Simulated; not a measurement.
# ZrO2 (P2_1/c): settings compared, part 3 of 3

Earlier steps stand in the parts before.

## (11) Band structure, PBE

input.yaml

```yaml
crystal:
  lattice:
    - [5.1487, 0.0, 0.0]
    - [0.0, 5.2023, 0.0]
    - [-0.8477618041, 0.0, 5.2551587544]
  atoms:
    - { symbol: Zr, position: [0.2762, 0.4603, 0.709] }
    - { symbol: Zr, position: [0.7238, 0.9603, 0.791] }
    - { symbol: Zr, position: [0.7238, 0.5397, 0.291] }
    - { symbol: Zr, position: [0.2762, 0.0397, 0.209] }
    - { symbol: O, position: [0.0694, 0.1685, 0.8463] }
    - { symbol: O, position: [0.9306, 0.6685, 0.6537] }
    - { symbol: O, position: [0.9306, 0.8315, 0.1537] }
    - { symbol: O, position: [0.0694, 0.3315, 0.3463] }
    - { symbol: O, position: [0.449, 0.7441, 0.9792] }
    - { symbol: O, position: [0.551, 0.2441, 0.5208] }
    - { symbol: O, position: [0.551, 0.2559, 0.0208] }
    - { symbol: O, position: [0.449, 0.7559, 0.4792] }
hamiltonian:
  xc: pbe
  pseudopotentials: { kind: paw, source: dft }
kpoints:
  mp_grid: { grid: [5, 5, 5] }
  band_path:
    path:
      - [[0.0, 0.0, 0.0], [0.0, 0.0, 0.5], [-0.433986103, 0.0, 0.5714582014], [-0.5, 0.0, 0.5], [-0.5, 0.5, 0.5], [-0.566013897, 0.5, 0.4285417986], [-0.5, 0.5, 0.0], [-0.5, 0.0, 0.0], [-0.566013897, 0.0, 0.4285417986]]
      - [[-0.433986103, 0.5, 0.5714582014], [0.0, 0.5, 0.5], [0.0, 0.5, 0.0]]
      - [[0.0, 0.0, 0.5], [0.0, 0.5, 0.5]]
    npoints: 10
scf:
  occupations: { method: fermi_dirac, width: 0.05 }
  n_extra_bands: 30
output:
  forces: true
  stress: true
  eigenvalues: true
  fatbands: false
```

Potentials or basis: built-in PAW earlier set.

The run is started by

```
$ dft run input.yaml --threads 2 --pin off --max-ram 5120MiB --backend cpu --events-out ev --progress --plain --runs-dir out
```

Log:

```text
Warning: RAYON_NUM_THREADS=2 ignored (pool sized by the plan → 2); use --threads N
scf.n_extra_bands = 30 over 48 filled bands (N_el = 96.0): the run solves 78 bands
Engine: dft, aarch64-unknown-linux-gnu
Pseudopotentials: kind: paw
Pseudopotential: Zr, paw, valence charge 12, recommended cutoff 420 eV (normal), Zr.paw
Pseudopotential: O, paw, valence charge 6, recommended cutoff 930 eV (normal), O.paw
Functional definition: PBE
  parameter kappa = 0.804
  parameter beta = 0.06672455060314922
  exchange = pbe_x(kappa = kappa, mu = beta*pi^2/3)
  correlation = pbe_c(beta = beta)
Crystal: 12 atoms, lattice volume = 140.760 Å³
Basis set: ecut = 930 eV, 9099 PW (Γ), exchange–correlation on 120×120×120 points (8 copies of the dense FFT grid, shifted against one another)
Bands: 78, of which v1, the nominal top of the filled ones, is band 48 counted from 1 (47 counted from 0)
Symmetry: 4 space group operations
Space group: P21/c (ITA 14), of the structure as read, at distance tolerance 5.2e-5 Å
k-points: 39 of 125
Non-local potential: Zr, projectors of the file, l = 0: 3, l = 1: 3, l = 2: 3, l = 3: 2
Non-local potential: O, projectors of the file, l = 0: 2, l = 1: 2, l = 2: 1
PAW form: soft (Blöchl's): semilocal exchange-correlation on the pseudo side does not see the compensation charge
PAW one-centre angular grid: Zr, 590 points (default); XC on 64 Gauss nodes
PAW one-centre angular grid: O, 110 points (default); XC on 64 Gauss nodes
Initial density: superposition of atomic densities (chi_scale 0.1, normalization cell, long waves kept (reshape's long-wave potential 0.02 eV rms))
Initial wavefunctions: pseudopotential atomic-orbital guess
Functional: x = pbe(κ = 0.804, μ = 0.2195149727645171), c = pbe(β = 0.06672455060314922)
SCF iter   1: F=—  HF=-21299.528090 eV  |F-HF|=—  |Δ(HF+E_count)|=         —  Δρ=5.82e-2  dr2=4.72e0  ethr=3.10e-3  ⟨swp⟩=6.0  Hψ=12507  notcnv=0  defer=321
preconditioner: auto → Resta (q_TF=auto, 2.560 Å⁻¹)  ε∞=3.1  [insulator: Δε(μ)=3.754 eV  Ē_g=20.184 eV  σ=0.050 eV  W_gap=1.00  n_scr=34 (ndim 8)  ℏωp=29.4 eV  f_vac=0.000  D(μ)=0.00/eV (n_scr^D=0)  ε∞_Penn≈3.1]
SCF iter   2: F=—  HF=-21298.752580 eV  |F-HF|=—  |Δ(HF+E_count)|=   7.76e-1  Δρ=3.02e-2  dr2=1.26e0  ethr=3.10e-3  ⟨swp⟩=2.9  Hψ=4740  notcnv=0  defer=936
SCF iter   3: F=—  HF=-21298.644273 eV  |F-HF|=—  |Δ(HF+E_count)|=   1.08e-1  Δρ=5.32e-3  dr2=4.28e-2  ethr=1.31e-3  ⟨swp⟩=2.6  Hψ=3861  notcnv=0  defer=936
SCF iter   4: F=—  HF=-21298.663320 eV  |F-HF|=—  |Δ(HF+E_count)|=   1.90e-2  Δρ=9.76e-4  dr2=1.34e-3  ethr=4.46e-5  ⟨swp⟩=2.0  Hψ=3309  notcnv=0  defer=936
SCF iter   5: F=—  HF=-21298.665333 eV  |F-HF|=—  |Δ(HF+E_count)|=   2.01e-3  Δρ=2.39e-4  dr2=9.01e-5  ethr=1.40e-6  ⟨swp⟩=2.1  Hψ=3258  notcnv=0  defer=936
SCF iter   6: F=—  HF=-21298.666075 eV  |F-HF|=—  |Δ(HF+E_count)|=   7.43e-4  Δρ=5.08e-5  dr2=2.59e-6  ethr=9.38e-8  ⟨swp⟩=2.0  Hψ=4700  notcnv=0  defer=936
SCF iter   7: F=—  HF=-21298.666079 eV  |F-HF|=—  |Δ(HF+E_count)|=   3.60e-6  Δρ=1.14e-5  dr2=1.72e-7  ethr=2.70e-9  ⟨swp⟩=2.1  Hψ=3735  notcnv=0  defer=936
SCF iter   8: F=-21298.666079 eV  HF=-21298.666079 eV  |F-HF|=6.02e-9  |Δ(HF+E_count)|=   2.46e-7  Δρ=3.17e-6  dr2=9.96e-9  ethr=1.04e-10  ⟨swp⟩=11.5  Hψ=17076  notcnv=0
SCF 1 converged in 8 iterations: F = -21298.666079 eV  dr2 = 9.96e-9
NSCF: frozen V_eff on 113 k-points
SCF converged after 8 iterations
Free energy (F): -21298.666079 eV
Harris-Foulkes:  -21298.666079 eV  (|F-HF|=6.02e-9)
Internal energy: -21298.666079 eV  (E = F + TS)
E sigma→0 (E₀):  -21298.666079 eV
Fermi energy:    12.284411 eV
--- Per-component energies (eV) ---
  E_band       = -370.855359
  E_kinetic    = 3383.449716
  E_local      = -6965.609082  (includes V_loc(G=0)·N_el)
  E_nonlocal   = 1947.073785
  E_hartree    = 1743.276091
  E_xc         = -1587.665198
  E_vxc        = -1811.576625  (∫ρ·V_xc dr)
  E_paw        = -12784.001082  (= ΣΔE_a)
  E_vpaw       = -410.743421  (= ΣTr[D̂ρ^β])
  E_aug_tail   = -0.000018  (compensation charges beyond the density's cutoff)
  E_ewald      = -7035.190292
  E_smearing   = -0.000000  (= −TS)
  E_closure    = -0.000000  (closes the sum)
  Σ components = -21298.666079   (vs F -21298.666079, Δ=0.00e0)
--- Forces (eV/Å), atoms counted from 1 ---
  atom   1  Zr    -0.00256770    -0.11158226     0.08434738
  atom   2  Zr     0.00256770    -0.11158226    -0.08434738
  atom   3  Zr     0.00256770     0.11158226    -0.08434738
  atom   4  Zr    -0.00256770     0.11158226     0.08434738
  atom   5  O     -0.04968731     0.01162139    -0.07606067
  atom   6  O      0.04968731     0.01162139     0.07606067
  atom   7  O      0.04968731    -0.01162139     0.07606067
  atom   8  O     -0.04968731    -0.01162139    -0.07606067
  atom   9  O     -0.03069735    -0.11180361    -0.03250297
  atom  10  O      0.03069735    -0.11180361     0.03250297
  atom  11  O      0.03069735     0.11180361     0.03250297
  atom  12  O     -0.03069735     0.11180361    -0.03250297
  max |Σ_I F_I| component: 4.16e-17 eV/Å
--- Stress (GPa, compression-positive) ---
        4.769731       0.000000      -0.336348
        0.000000       5.258382       0.000000
       -0.336348       0.000000       4.672685
  P = ⅓ Tr σ = 4.9003 GPa (49.003 kbar)
--- Band table (eV; the first three rows and the last of 39) ---
  k-point 0: bands = ["-37.0861", "-37.0242", "-37.0160", "-37.0159", "-15.7368", "-15.6771", "-15.6693", "-15.3267", "-15.2437", "-15.1867", "-15.1288", "-15.0967", "-15.0592", "-15.0250", "-14.9833", "-14.9072", "-7.1766", "-6.2000", "-6.0370", "-5.9459", "-5.3781", "-5.3001", "-5.0878", "-4.9836", "5.4170", "5.4207", "5.8746", "6.0211", "6.0245", "6.3721", "7.2171", "7.3751", "7.6481", "7.8428", "7.8952", "7.9538", "8.5524", "8.5966", "8.6458", "8.6909", "8.8004", "9.2438", "9.3371", "9.6220", "9.8432", "9.9383", "10.2220", "10.4365", "14.4735", "14.8171", "15.0942", "15.3664", "15.4495", "15.8451", "15.9424", "16.2521", "16.2993", "16.8295", "16.9096", "16.9708", "17.2513", "17.4057", "17.7678", "18.5062", "18.5263", "18.8362", "19.5768", "19.7670", "20.1952", "22.4985", "22.7782", "22.8909", "23.7081", "23.9051", "24.8498", "24.9699", "25.2393", "25.4445"]
  k-point 1: bands = ["-37.0801", "-37.0295", "-37.0166", "-37.0161", "-15.6998", "-15.6415", "-15.6114", "-15.3685", "-15.3014", "-15.1544", "-15.1256", "-15.1186", "-15.0642", "-15.0235", "-14.9923", "-14.9674", "-7.0190", "-6.1535", "-6.0202", "-5.9238", "-5.4326", "-5.3632", "-5.1743", "-5.0268", "5.5115", "5.6093", "5.9604", "6.1172", "6.2785", "6.5068", "7.0855", "7.3352", "7.4756", "7.7335", "7.8859", "8.0787", "8.2248", "8.4698", "8.5399", "8.8173", "8.9051", "9.0555", "9.2545", "9.6165", "9.7589", "9.8932", "10.1012", "10.2831", "14.5214", "14.8244", "14.9051", "15.3341", "15.6768", "15.8510", "16.1349", "16.2140", "16.4489", "16.5812", "16.9880", "17.3565", "17.3638", "17.6052", "17.7836", "18.4698", "18.4978", "18.9154", "19.3693", "19.8108", "20.0951", "21.5905", "22.9568", "23.2076", "23.9434", "23.9849", "24.6600", "25.2482", "25.4715", "25.5776"]
  k-point 2: bands = ["-37.0644", "-37.0449", "-37.0167", "-37.0164", "-15.5957", "-15.5548", "-15.4927", "-15.4401", "-15.4102", "-15.2369", "-15.1090", "-15.0979", "-15.0876", "-15.0585", "-15.0182", "-15.0119", "-6.6148", "-6.1500", "-6.0453", "-5.9813", "-5.4562", "-5.3525", "-5.3484", "-5.1716", "5.7788", "6.0089", "6.1347", "6.3393", "6.7831", "6.8037", "6.9503", "6.9978", "7.0984", "7.6950", "7.7346", "7.8525", "7.9852", "8.3265", "8.3788", "8.8153", "8.8527", "9.0669", "9.1322", "9.5489", "9.7226", "9.7814", "9.9199", "10.0392", "14.6292", "14.7629", "14.9162", "15.0830", "15.8799", "15.8942", "16.3437", "16.3949", "16.4647", "16.5045", "17.1005", "17.3009", "17.9337", "17.9566", "18.1255", "18.4026", "18.4501", "18.8851", "19.2707", "19.8142", "19.9650", "20.3579", "23.2184", "23.6185", "23.8768", "24.3772", "24.4945", "25.0345", "25.6786", "25.9293"]
  k-point 38: bands = ["-37.0541", "-37.0439", "-37.0238", "-37.0204", "-15.6726", "-15.6382", "-15.5676", "-15.5008", "-15.2997", "-15.1988", "-15.1267", "-15.0894", "-15.0393", "-15.0205", "-14.9885", "-14.9658", "-6.5307", "-6.3002", "-6.0539", "-6.0034", "-5.4562", "-5.4190", "-5.1727", "-5.1525", "5.9597", "6.1107", "6.3250", "6.3483", "6.4852", "6.7203", "6.8774", "6.9173", "7.3235", "7.6715", "7.8157", "8.1171", "8.1715", "8.2420", "8.5900", "8.8253", "8.8942", "9.1536", "9.2341", "9.2542", "9.5098", "9.5708", "9.6836", "9.8026", "14.5966", "14.7243", "14.9912", "15.2234", "15.6828", "15.7351", "15.8706", "16.0025", "16.2419", "16.4473", "17.0172", "17.2840", "17.5946", "17.6720", "18.3321", "18.7971", "19.0095", "19.2285", "19.5845", "19.7883", "20.6413", "21.2854", "21.6497", "22.0586", "23.3639", "23.6178", "24.2864", "24.6690", "26.3569", "26.5559"]
```

It took 1.9 min on 2 threads of Arm Neoverse V1, shared host; peak memory 2 GiB.

Results:

* Free energy: -21298.6661 eV
* Pressure: 4.9 GPa
* Largest force: 0.140 eV/Å
* Band gap on the k mesh: 3.69 eV, indirect (least direct gap 3.75 eV)
* Band gap along the path: 3.67 eV, indirect (least direct gap 3.72 eV)

Forces on the atoms (eV/Å):
```
Zr  -0.003 -0.112  0.084
Zr   0.003 -0.112 -0.084
Zr   0.003  0.112 -0.084
Zr  -0.003  0.112  0.084
O   -0.050  0.012 -0.076
O    0.050  0.012  0.076
O    0.050 -0.012  0.076
O   -0.050 -0.012 -0.076
O   -0.031 -0.112 -0.033
O    0.031 -0.112  0.033
O    0.031  0.112  0.033
O   -0.031  0.112 -0.033
```

Levels at the corners of the path, in eV from the valence-band top:
| point | band 45 | band 46 | band 47 | band 48 | band 49 | band 50 | band 51 | band 52 |
| --- | --- | --- | --- | --- | --- | --- | --- | --- |
| Γ | -0.59 | -0.50 | -0.21 | 0.00 | 4.04 | 4.38 | 4.66 | 4.93 |
| Y | -0.75 | -0.75 | -0.46 | -0.46 | 4.26 | 4.26 | 4.55 | 4.55 |
| H | -0.99 | -0.72 | -0.62 | -0.33 | 3.80 | 3.96 | 4.84 | 4.90 |
| C | -0.93 | -0.93 | -0.47 | -0.47 | 3.86 | 3.86 | 4.90 | 4.90 |
| E | -1.00 | -1.00 | -0.69 | -0.69 | 4.10 | 4.10 | 4.63 | 4.63 |
| M1 | -0.99 | -0.99 | -0.67 | -0.67 | 4.12 | 4.12 | 4.66 | 4.66 |
| A | -0.93 | -0.93 | -0.56 | -0.56 | 4.30 | 4.30 | 4.63 | 4.63 |
| X | -0.71 | -0.55 | -0.41 | -0.07 | 3.67 | 4.54 | 4.58 | 4.76 |
| H1 | -0.99 | -0.72 | -0.62 | -0.33 | 3.80 | 3.96 | 4.84 | 4.90 |
| M | -0.99 | -0.99 | -0.67 | -0.67 | 4.12 | 4.12 | 4.66 | 4.66 |
| D | -0.88 | -0.88 | -0.64 | -0.64 | 4.37 | 4.37 | 4.53 | 4.53 |
| Z | -0.82 | -0.82 | -0.43 | -0.43 | 4.52 | 4.52 | 4.90 | 4.90 |
| Y | -0.75 | -0.75 | -0.46 | -0.46 | 4.26 | 4.26 | 4.55 | 4.55 |
| D | -0.88 | -0.88 | -0.64 | -0.64 | 4.37 | 4.37 | 4.53 | 4.53 |

## (12) The runs side by side

```tsv
task	level	potentials or basis	U	cutoff (eV)	points for each segment of the path	hubbard projectors	double counting	gap on the mesh (eV)	pressure (GPa)	largest force (eV/Å)
band structure	PBE+U	built-in PAW	Zr d U = 1 eV	420	10	ortho-atomic (the default)	fll (the default)	3.84	6.0	0.11
equation of state	revPBE	built-in PAW	-	420	-	-	-	-	-	-
band structure	PBE	built-in PAW earlier set	-	930	10	-	-	3.69	4.9	0.14
```

Alike in all rows: no spin polarisation; cell as given; k mesh 5 × 5 × 5; smearing fermi-dirac 0.05 eV.

Caveats: the potentials were made for another functional, which shifts forces and pressure (some runs).

Total energies depend on the potentials used, so only differences within one code and one set of settings carry meaning.

## (13) Against experiment

Step 2. A measured gap of ZrO2 is 5.83 eV (direct; quoted in “The Role of Oxygen Vacancies in Phase Transition and the Optical Absorption Properties within Nanocrystalline ZrO2”, 2024, pmc:11173411); the calculated 3.82 eV misses it by -2.01 eV. Spin-orbit coupling on Zr is left out. The value is that of PBE+U, without temperature or zero-point motion.

Step 11. Measured gap of ZrO2: 5.83 eV (direct; quoted in “The Role of Oxygen Vacancies in Phase Transition and the Optical Absorption Properties within Nanocrystalline ZrO2”, 2024, pmc:11173411). This calculation gives 3.67 eV (-2.16 eV). Spin-orbit coupling on Zr is left out. The value is that of PBE, without temperature or zero-point motion. Semilocal functionals fall short of measured gaps as a rule.
